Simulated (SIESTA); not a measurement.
SiO2 in SIESTA: tuning mpi ranks

Input of the first run (mpi ranks 1); the others differ in this setting and in those tied to it:

Contents of SiO2.fdf:

```
SystemName                      SiO2
SystemLabel                     SiO2
NumberOfSpecies                 2
NumberOfAtoms                   6
%block ChemicalSpeciesLabel
  1  14 Si
  2   8 O
%endblock ChemicalSpeciesLabel

LatticeConstant                 1.0 Ang
%block LatticeVectors
    -2.4772904627     2.4772904627     3.6556712422
     2.4772904627    -2.4772904627     3.6556712422
     2.4772904627     2.4772904627    -3.6556712422
%endblock LatticeVectors
AtomicCoordinatesFormat         Fractional
%block AtomicCoordinatesAndAtomicSpecies
     0.7461770000     0.2499160000     0.5036380000  1  Si
     0.0052360000    -0.0048680000     0.0094390000  1  Si
     0.8746950000     0.0353630000     0.6569430000  2  O
     0.7856630000     0.1332840000     0.1677080000  2  O
     0.9672070000     0.6150540000     0.8369230000  2  O
     0.3820670000     0.2242900000     0.3523730000  2  O
%endblock AtomicCoordinatesAndAtomicSpecies

%block kgrid.MonkhorstPack
    8   0   0  0.0
    0   8   0  0.0
    0   0   8  0.0
%endblock kgrid.MonkhorstPack
XC.Functional                   GGA
XC.Authors                      PBE
PAO.BasisSize                   DZP
PAO.EnergyShift                 0.003 Ry
Mesh.Cutoff                     800 Ry
OccupationFunction              FD
ElectronicTemperature           0.05 eV
MaxSCFIterations                100
SCF.MustConverge                false
SCF.Mixer.Method                Pulay
SCF.Mixer.Weight                0.25
SCF.Mixer.History               8
SCF.DM.Tolerance                5.0e-05
SCF.H.Tolerance                 1.0e-03 eV
WriteForces                     true
Charge.Mulliken                 end
```

Potentials or basis: PseudoDojo 0.4 standard (PBE files), DZP (energy shift 0.003 Ry).

The run is started by

```bash
$ siesta < SiO2.fdf > SiO2.out 2>&1
```

The cell isn't the ideal one: atoms moved at random, drawn with an rms of 0.05 Å.

The cell comes from a database or a generator and needn't be the stable form of this composition.

Hardware: Arm Neoverse N1.

```tsv
mpi ranks	energy less the last converged row (meV/atom)	SCF cycles	wall time (s)
1	0.00	10	120
2	0.00	10	65
4	0.00	10	36
8	0.00	10	22
16	0.00	10	15
32	0.00	10	12
```

Fastest here: 32 (12 s); slowest of those that converged: 1 (120 s). These are single runs, one after another on one machine, so differences under about a fifth mean little.
